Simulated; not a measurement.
## How much does the functional matter for the cell of SrRh$_{2}$?

The starting cell is an entry of the Crystallography Open Database (1957):

```xyz
6
Lattice="0.0000 3.8475 3.8475 3.8475 0.0000 3.8475 3.8475 3.8475 0.0000" Properties=species:S:1:pos:R:3 pbc="T T T"
Sr    0.0000    0.0000    0.0000
Sr    1.9238    1.9238    1.9238
Rh    4.8094    4.8094    4.8094
Rh    4.8094    2.8856    2.8856
Rh    2.8856    2.8856    4.8094
Rh    2.8856    4.8094    2.8856
```

Atoms and cell were relaxed at zero pressure with plane-wave PAW DFT (one set of PAW datasets, made under PBE, for all functionals; 420 eV; 7×7×7 Γ-centred mesh, fermi-dirac occupations of width 0.100 eV; no spin polarisation, no spin-orbit coupling, no dispersion correction), keeping the symmetry (Fd-3m, No. 227).

Task: What cells and energies do LDA, PBEsol, PBE give?

Result: The relaxed conventional cells:

```
functional  a (Å)  volume (Å³/atom)  formation energy (eV/atom)
       LDA  7.551             17.94                      -0.241
    PBEsol  7.627             18.49                      -0.201
       PBE  7.758             19.45                      -0.231
 the entry  7.695             18.99                           –
```

LDA gives the smallest volume and PBE the largest, 8.4 % more, the usual order, since LDA overbinds and PBE's gradient terms loosen the lattice. Against the entry's volume: LDA -5.5 %, PBEsol -2.6 %, PBE +2.5 %. No verdict is drawn from this: the entry is old or was flagged in a check, so the entry may be off as well as the functionals. The formation energies span 0.04 eV an atom, lowest under LDA.

Caveats: each relaxation keeps the start's symmetry, so a distorted cell may lie lower; computed cells are at 0 K with fixed nuclei, while the entry holds thermal expansion, often some tenths of a per cent in volume and more in soft crystals; formation energies are at zero smearing against the elements' usual phases under the same functional, gases as free molecules, uncorrected.

Timing: 4 timed runs behind this (inputs of 6 atoms) took 12 to 17 s of wall time each, on 2 threads of Intel Xeon 6975P-C (Granite Rapids). Launch command: `dft run input.yaml --threads 2 --pin off --max-ram 5632MiB --backend cpu --events-out ev --progress --plain --runs-dir out`. The hosts were shared, and the program was a development build.
